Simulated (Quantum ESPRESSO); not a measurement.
# YbSi2 (P6/mmm) in Quantum ESPRESSO: reference runs

Aim: a first look at YbSi2 with PBEsol, on the cell as given and on a disturbed one.

All numbers are computed with Quantum ESPRESSO 7.5; they aren't measurements. Logs are shortened: lines on timing, memory, paths and dates and some standing lists are left out, and cuts for length are marked.

### Step 1. The crystal as given

It takes space group P6/mmm (No. 191, hexagonal). The conventional cell has a = 3.771 Å, b = 3.771 Å, c = 4.098 Å, α = 90.00°, β = 90.00°, γ = 120.00°. Yb (site symmetry 6/mmm) has 12 Si at 2.99 Å as nearest neighbours. Si (site symmetry -6m2) has 3 Si at 2.18 Å as nearest neighbours.

### Step 2. Single point, PBEsol, collinear spin, ferromagnetic start

Contents of pw.in:

```
&CONTROL
  calculation = 'scf'
  prefix = 'pwscf'
  outdir = './tmp'
  pseudo_dir = './pseudo'
  tprnfor = .true.
  tstress = .true.
  disk_io = 'low'
/
&SYSTEM
  ibrav = 0
  celldm(1) = 8
  nat = 3
  ntyp = 2
  ecutwfc = 55
  ecutrho = 440
  nbnd = 27
  input_dft = 'pbesol'
  occupations = 'smearing'
  smearing = 'fd'
  degauss = 0.00367493
  nspin = 2
  starting_magnetization(1) = 0.0417
  starting_magnetization(2) = 0
/
&ELECTRONS
  conv_thr = 6d-10
  electron_maxstep = 120
  mixing_beta = 0.3
/
ATOMIC_SPECIES
Yb   173.0540 Yb.paw.z_24.atompaw.wentzcovitch.v1.2.upf
Si    28.0850 Si.pbe-n-rrkjus_psl.1.0.0.UPF
CELL_PARAMETERS alat
  0.8907696519955   0.0000000000000   0.0000000000000
 -0.4453848259977   0.7714291475551   0.0000000000000
  0.0000000000000   0.0000000000000   0.9680122073396
ATOMIC_POSITIONS crystal
Yb     0.0000000000    0.0000000000    0.0000000000
Si     0.6666666667    0.3333333333    0.5000000000
Si     0.3333333333    0.6666666667    0.5000000000
K_POINTS automatic
8 8 7 0 0 0
```

Contents of pp_density.in:

```
&INPUTPP
  prefix = 'pwscf'
  outdir = './tmp'
  filplot = 'density.dat'
  plot_num = 0
/
&PLOT
  nfile = 1
  filepp(1) = 'density.dat'
  iflag = 3
  output_format = 6
  fileout = 'density.cube'
/
```

Contents of pp_potential.in:

```
&INPUTPP
  prefix = 'pwscf'
  outdir = './tmp'
  filplot = 'potential.dat'
  plot_num = 11
/
&PLOT
  nfile = 1
  filepp(1) = 'potential.dat'
  iflag = 3
  output_format = 6
  fileout = 'potential.cube'
/
```

Contents of pp_spin.in:

```
&INPUTPP
  prefix = 'pwscf'
  outdir = './tmp'
  filplot = 'spin.dat'
  plot_num = 6
/
&PLOT
  nfile = 1
  filepp(1) = 'spin.dat'
  iflag = 3
  output_format = 6
  fileout = 'spin.cube'
/
```

Potentials or basis: SSSP 1.3 efficiency PBE.

On the command line:

```
$ OMP_NUM_THREADS=1 mpirun -n 2 pw.x -nk 2 -in pw.in > pw.out
$ OMP_NUM_THREADS=1 mpirun -n 1 pp.x -in pp_density.in > pp_density.out
$ OMP_NUM_THREADS=1 mpirun -n 1 pp.x -in pp_potential.in > pp_potential.out
$ OMP_NUM_THREADS=1 mpirun -n 1 pp.x -in pp_spin.in > pp_spin.out
```

pw.out:

```text
This program is part of the open-source Quantum ESPRESSO suite
     for quantum simulation of materials; please cite
         "P. Giannozzi et al., J. Phys.:Condens. Matter 21 395502 (2009);
         "P. Giannozzi et al., J. Phys.:Condens. Matter 29 465901 (2017);
         "P. Giannozzi et al., J. Chem. Phys. 152 154105 (2020);
     in publications or presentations arising from this work. More details at

     file Yb.paw.z_24.atompaw.wentzcovitch.v1.2.upf: wavefunction(s)  6S 0P 5D 0D 4F 0F renormalized

     IMPORTANT: XC functional enforced from input :
     Exchange-correlation= PBESOL
                           (   1   4  10   8   0   0   0)
     Any further DFT definition will be discarded
     Please, verify this is what you really want

     Message from routine setup:
     using ibrav=0 with symmetry is DISCOURAGED, use correct ibrav instead

     K-points division:     npool     =       2
     Subspace diagonalization in iterative solution of the eigenvalue problem:
     a serial algorithm will be used

     G-vector sticks info
     --------------------
     sticks:   dense  smooth     PW     G-vecs:    dense   smooth      PW
     Sum        1531     769    223                52977    18829    3025

     Using Slab Decomposition

     bravais-lattice index     =            0
     lattice parameter (alat)  =       8.0000  a.u.
     unit-cell volume          =     340.5746 (a.u.)^3
     number of atoms/cell      =            3
     number of atomic types    =            2
     number of electrons       =        32.00
     number of Kohn-Sham states=           27
     kinetic-energy cutoff     =      55.0000  Ry
     charge density cutoff     =     440.0000  Ry
     scf convergence threshold =      6.0E-10
     mixing beta               =       0.3000
     number of iterations used =            8  plain     mixing
     Exchange-correlation= PBESOL
                           (   1   4  10   8   0   0   0)

     celldm(1)=   8.000000  celldm(2)=   0.000000  celldm(3)=   0.000000
     celldm(4)=   0.000000  celldm(5)=   0.000000  celldm(6)=   0.000000

     crystal axes: (cart. coord. in units of alat)
               a(1) = (   0.890770   0.000000   0.000000 )
               a(2) = (  -0.445385   0.771429   0.000000 )
               a(3) = (   0.000000   0.000000   0.968012 )

     reciprocal axes: (cart. coord. in units 2 pi/alat)
               b(1) = (  1.122625  0.648148 -0.000000 )
               b(2) = (  0.000000  1.296295  0.000000 )
               b(3) = (  0.000000 -0.000000  1.033045 )

     PseudoPot. # 1 for Yb read from file:
     Yb.paw.z_24.atompaw.wentzcovitch.v1.2.upf
     Pseudo is Projector augmented-wave + core cor, Zval = 24.0
     Generated using ATOMPAW code
     Shape of augmentation charge: BESSEL
     Using radial grid of 1117 points,  8 beta functions with:
                l(1) =   0
                l(2) =   0
                l(3) =   1
                l(4) =   1
                l(5) =   2
                l(6) =   2
                l(7) =   3
                l(8) =   3
     Q(r) pseudized with 0 coefficients

     PseudoPot. # 2 for Si read from file:
     Si.pbe-n-rrkjus_psl.1.0.0.UPF
     Pseudo is Ultrasoft + core correction, Zval =  4.0
     Generated using "atomic" code by A. Dal Corso  v.5.1
[... 67 lines left out ...]
        k(   39) = (   0.2806562   0.6481477   0.2951557), wk =   0.0267857
        k(   40) = (   0.2806562   0.6481477   0.4427335), wk =   0.0267857

     Dense  grid:    52977 G-vectors     FFT dimensions: (  48,  48,  54)

     Smooth grid:    18829 G-vectors     FFT dimensions: (  36,  36,  40)

     Generating pointlists ...
     new r_m :   0.2913 (alat units)  2.3305 (a.u.) for type    1
     new r_m :   0.2121 (alat units)  1.6971 (a.u.) for type    2

     Initial potential from superposition of free atoms

     starting charge      31.9949, renormalised to      32.0000
     Starting wfcs are   40 randomized atomic wfcs
     Checking if some PAW data can be deallocated...

     Self-consistent Calculation

     iteration #  1     ecut=    55.00 Ry     beta= 0.30
     Davidson diagonalization with overlap
     ethr =  1.00E-02,  avg # of iterations =  7.1

     Threshold (ethr) on eigenvalues was too large:
     Diagonalizing with lowered threshold

     Davidson diagonalization with overlap
     ethr =  8.66E-04,  avg # of iterations =  1.5

     total energy              =   -1025.07842376 Ry
     estimated scf accuracy    <       0.27600364 Ry
[... 41 lines left out ...]
     total magnetization       =     0.03 Bohr mag/cell
     absolute magnetization    =     0.07 Bohr mag/cell

     iteration #  6     ecut=    55.00 Ry     beta= 0.30
     Davidson diagonalization with overlap
     c_bands:  2 eigenvalues not converged
     ethr =  2.37E-06,  avg # of iterations =  8.8

     total energy              =   -1025.22850568 Ry
     estimated scf accuracy    <       0.00047124 Ry

     total magnetization       =     0.02 Bohr mag/cell
     absolute magnetization    =     0.05 Bohr mag/cell
[... 91 lines left out ...]
     iteration # 16     ecut=    55.00 Ry     beta= 0.30
     Davidson diagonalization with overlap
     ethr =  5.45E-12,  avg # of iterations =  2.3

     Magnetic moment per site  (integrated on atomic sphere of radius R)
     atom   1 (R=0.291)  charge= 22.0940  magn= -0.0000
     atom   2 (R=0.212)  charge=  1.5693  magn=  0.0000
     atom   3 (R=0.212)  charge=  1.5693  magn=  0.0000

     End of self-consistent calculation

 ------ SPIN UP ------------

          k = 0.0000 0.0000 0.0000 (  2365 PWs)   bands (ev):

   -37.4060  -9.7807  -9.5101  -9.5101   1.0463  11.1005  11.1210  11.1210
    12.6122  13.3763  13.4163  13.4163  13.5396  13.5396  13.7515  13.7842
    15.3609  15.9550  15.9550  18.2671  18.2671  18.9275  19.0567  19.0567
    20.7745  22.2228  22.2228
[... 269 lines left out ...]
   -37.3945  -9.8245  -9.7086  -9.6400   4.3358   5.2932   8.5821  11.3116
    11.5138  13.5444  13.5719  13.5880  13.5920  13.6044  13.6342  13.7537
    15.7758  17.2344  18.9631  19.5704  19.9124  20.0483  20.3763  21.4786
    22.0379  25.9597  26.0062

 ------ SPIN DOWN ----------

          k = 0.0000 0.0000 0.0000 (  2365 PWs)   bands (ev):

   -37.4060  -9.7807  -9.5101  -9.5101   1.0462  11.1005  11.1210  11.1210
    12.6122  13.3763  13.4163  13.4163  13.5396  13.5396  13.7515  13.7842
    15.3609  15.9550  15.9550  18.2671  18.2671  18.9275  19.0567  19.0567
    20.7745  22.2228  22.2228
[... 269 lines left out ...]
   -37.3945  -9.8245  -9.7086  -9.6400   4.3358   5.2932   8.5821  11.3116
    11.5138  13.5444  13.5719  13.5880  13.5920  13.6044  13.6342  13.7537
    15.7758  17.2344  18.9631  19.5704  19.9124  20.0483  20.3763  21.4786
    22.0379  25.9597  26.0062

     the Fermi energy is    14.3099 ev

!    total energy              =   -1025.22865865 Ry
     estimated scf accuracy    <          5.1E-10 Ry
     smearing contrib. (-TS)   =      -0.00067189 Ry
     internal energy E=F+TS    =   -1025.22798676 Ry

     The total energy is F=E-TS. E is the sum of the following terms:
     one-electron contribution =    -388.13734671 Ry
     hartree contribution      =     181.35653074 Ry
     xc contribution           =     -50.58095333 Ry
     ewald contribution        =    -289.36413967 Ry
     one-center paw contrib.   =    -478.50207779 Ry

     total magnetization       =    -0.00 Bohr mag/cell
     absolute magnetization    =     0.00 Bohr mag/cell

     convergence has been achieved in  16 iterations

     Forces acting on atoms (cartesian axes, Ry/au):

     atom    1 type  1   force =     0.00000000    0.00000000    0.00000000
     atom    2 type  2   force =     0.00000000    0.00000000    0.00000000
     atom    3 type  2   force =     0.00000000   -0.00000000   -0.00000000

     Total force =     0.000000     Total SCF correction =     0.000000

     Computing stress (Cartesian axis) and pressure

          total   stress  (Ry/bohr**3)                   (kbar)     P=      111.49
   0.00128421  -0.00000000   0.00000000          188.91       -0.00        0.00
  -0.00000000   0.00128421   0.00000000           -0.00      188.91        0.00
   0.00000000  -0.00000000  -0.00029478            0.00       -0.00      -43.36

=------------------------------------------------------------------------------=
   JOB DONE.
=------------------------------------------------------------------------------=
```

pp_potential.out:

```text
This program is part of the open-source Quantum ESPRESSO suite
     for quantum simulation of materials; please cite
         "P. Giannozzi et al., J. Phys.:Condens. Matter 21 395502 (2009);
         "P. Giannozzi et al., J. Phys.:Condens. Matter 29 465901 (2017);
         "P. Giannozzi et al., J. Chem. Phys. 152 154105 (2020);
     in publications or presentations arising from this work. More details at

     file Yb.paw.z_24.atompaw.wentzcovitch.v1.2.upf: wavefunction(s)  6S 0P 5D 0D 4F 0F renormalized

     IMPORTANT: XC functional enforced from input :
     Exchange-correlation= PBESOL
                           (   1   4  10   8   0   0   0)
     Any further DFT definition will be discarded
     Please, verify this is what you really want

     G-vector sticks info
     --------------------
     sticks:   dense  smooth     PW     G-vecs:    dense   smooth      PW
     Sum        1531     769    223                52977    18829    3025

     Using Slab Decomposition

     Calling punch_plot, plot_num =  11
     Writing data to file  potential.dat
     Reading data from file  potential.dat

     Writing data to be plotted to file potential.cube
     Plot Type: 3D                     Output format: Gaussian cube

=------------------------------------------------------------------------------=
   JOB DONE.
=------------------------------------------------------------------------------=
```

It took 2.4 min on 2 MPI ranks of Arm Neoverse V1, shared host; peak memory 0.72 GiB.

What came out:

```
Free energy                                           : -13948.9465 eV
Pressure                                              : 11.1 GPa
Band gap on the k mesh                                : none (metal or under the smearing width)
Net moment                                            : 0.00 μB per cell
Absolute moment                                       : 0.00 μB per cell
Valence electrons inside the program's atomic spheres : Yb 22.09; Si 1.57
```

Caveat: the potentials were made for another functional, which shifts forces and pressure; spin-orbit coupling is left out, which moves the levels of the heavy elements; without U or exact exchange the f levels are misplaced, which can close gaps and shift moments and volumes. The state reached can hang on the start; a lower one may exist.

### Step 3. Single point, PBEsol, collinear spin, ferromagnetic start (atoms moved at random, drawn with an rms of 0.05 Å)

Contents of pw.in:

```
&CONTROL
  calculation = 'scf'
  prefix = 'pwscf'
  outdir = './tmp'
  pseudo_dir = './pseudo'
  tprnfor = .true.
  tstress = .true.
  disk_io = 'nowf'
/
&SYSTEM
  ibrav = 0
  nat = 3
  ntyp = 2
  ecutwfc = 55
  ecutrho = 440
  nbnd = 27
  input_dft = 'pbesol'
  occupations = 'smearing'
  smearing = 'fd'
  degauss = 0.00367493
  nspin = 2
  starting_magnetization(1) = 0.0417
  starting_magnetization(2) = 0
/
&ELECTRONS
  conv_thr = 6d-10
  electron_maxstep = 120
  mixing_beta = 0.3
/
ATOMIC_SPECIES
Yb   173.0540 Yb.paw.z_24.atompaw.wentzcovitch.v1.2.upf
Si    28.0850 Si.pbe-n-rrkjus_psl.1.0.0.UPF
CELL_PARAMETERS angstrom
   3.7710000000    0.0000000000    0.0000000000
  -1.8855000000    3.2657817977    0.0000000000
   0.0000000000    0.0000000000    4.0980000000
ATOMIC_POSITIONS crystal
Yb    -0.0093450000   -0.0054670000    0.0030960000
Si     0.6843920000    0.3338940000    0.4958250000
Si     0.3286390000    0.6630780000    0.5067580000
K_POINTS automatic
8 8 7 0 0 0
```

Potentials or basis: SSSP 1.3 efficiency PBE.

On the command line:

```
$ OMP_NUM_THREADS=1 mpirun -n 2 pw.x -nk 2 -in pw.in > pw.out
```

Run time: 7.1 min. Hardware: 2 MPI ranks of Arm Neoverse V1, shared host; peak memory 1.1 GiB.

The run converged. Its results:

* Free energy: -13948.8773 eV
* Pressure: 11.5 GPa
* Largest force: 1.779 eV/Å
* Band gap on the k mesh: none (metal or under the smearing width)
* Net moment: 0.00 μB per cell
* Absolute moment: 0.00 μB per cell
* Valence electrons inside the program's atomic spheres: Yb 21.97; Si 1.41

Forces in eV/Å, atoms in the order of the input:
```
Yb   0.301  0.058 -0.068
Si  -1.727 -0.428 -0.033
Si   1.426  0.370  0.101
```

Stress tensor (GPa, compression positive):
```
20.58  4.92  0.08
 4.92 18.34  0.04
 0.08  0.04 -4.32
```

Levels at points of the mesh, in eV from the Fermi level:
Spin up:
```tsv
k point	band 14	band 15	band 16	band 17	band 18	band 19
(0.00, 0.00, 0.00)	-0.76	-0.55	-0.52	1.05	1.41	1.91
(0.00, -0.50, 0.00)	-0.67	-0.56	-0.51	1.02	2.25	2.60
(0.50, -0.50, 0.00)	-0.67	-0.56	-0.52	1.17	2.25	2.68
(-0.50, 0.00, 0.00)	-0.66	-0.56	-0.51	0.77	2.19	2.48
```
Spin down:
```csv
k point,band 14,band 15,band 16,band 17,band 18,band 19
"(0.00, 0.00, 0.00)",-0.76,-0.55,-0.52,1.05,1.41,1.91
"(0.00, -0.50, 0.00)",-0.67,-0.56,-0.51,1.02,2.25,2.60
"(0.50, -0.50, 0.00)",-0.67,-0.56,-0.52,1.17,2.25,2.68
"(-0.50, 0.00, 0.00)",-0.66,-0.56,-0.51,0.77,2.19,2.48
```

Caveat: the potentials were made for another functional, which shifts forces and pressure; spin-orbit coupling is left out, which moves the levels of the heavy elements; without U or exact exchange the f levels are misplaced, which can close gaps and shift moments and volumes. The state reached can hang on the start; a lower one may exist.
